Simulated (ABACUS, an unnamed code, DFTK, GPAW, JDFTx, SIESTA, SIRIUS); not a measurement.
**YN: 7 runs at one level of theory**

```
Y N
1.0
     0.00000    2.43850    2.43850
     2.43850    0.00000    2.43850
     2.43850    2.43850    0.00000
Y N
1 1
Direct
  0.00000 0.00000 0.00000
  0.50000 0.50000 0.50000
```

Alike in all runs: task single point; functional PBEsol; k mesh 9 × 9 × 9; occupations fermi-dirac, width 0.05 eV; no spin polarisation; no spin-orbit coupling. Pressure is positive in compression and, in plane waves, holds the error of the finite cutoff.

| program and potentials | plane-wave cutoff (eV) | notes | pressure (GPa) |
| --- | --- | --- | --- |
| ABACUS, PseudoDojo NC SR 0.4.1 PBEsol standard, plane waves | 1143 | - | -2.14 |
| SIESTA, files PseudoDojo sr-pbesol-0.4.1-standard, DZP (energy shift 0.003 Ry; two zetas on semicore shells) | - | atomic basis | -0.43 |
| JDFTx, PseudoDojo-SR-PBEsol-0.4.1-standard with smoothed tails | 1143 | - | -2.10 |
| DFTK, PseudoDojo SR PBEsol 0.4.1 standard (PBEsol) | 1143 | - | -2.10 |
| SIRIUS, PseudoDojo 0.4.1 PBEsol standard (scalar relativistic) | 1152 | - | -2.10 |
| GPAW, PAW data sets generated for this functional | 800 | - | -3.22 |
| unnamed code, all-electron LAPW, scalar-relativistic | - | - | -2.08 |

The pressure spans -3.22 (GPAW, PAW data sets generated for this functional) to -0.43 GPa (SIESTA, files PseudoDojo sr-pbesol-0.4.1-standard, DZP (energy shift 0.003 Ry; two zetas on semicore shells)), with all-electron results at -2.08. The pressure on the cell as given of SIESTA, files PseudoDojo sr-pbesol-0.4.1-standard, DZP (energy shift 0.003 Ry; two zetas on semicore shells) lies far from the others; the cause wasn't traced. Rows in atomic bases carry the error of their basis and grid, which can be large.

Differences between rows come from potentials, basis sets and numerical settings, since the functional is the same but for its coding. Runs on potential files found faulty are left out.

Wall times with 2 atoms in the input: PBEsol single point in the unnamed code, 6.4 s on one thread. The hosts were shared with other jobs. The unnamed code was a development build.
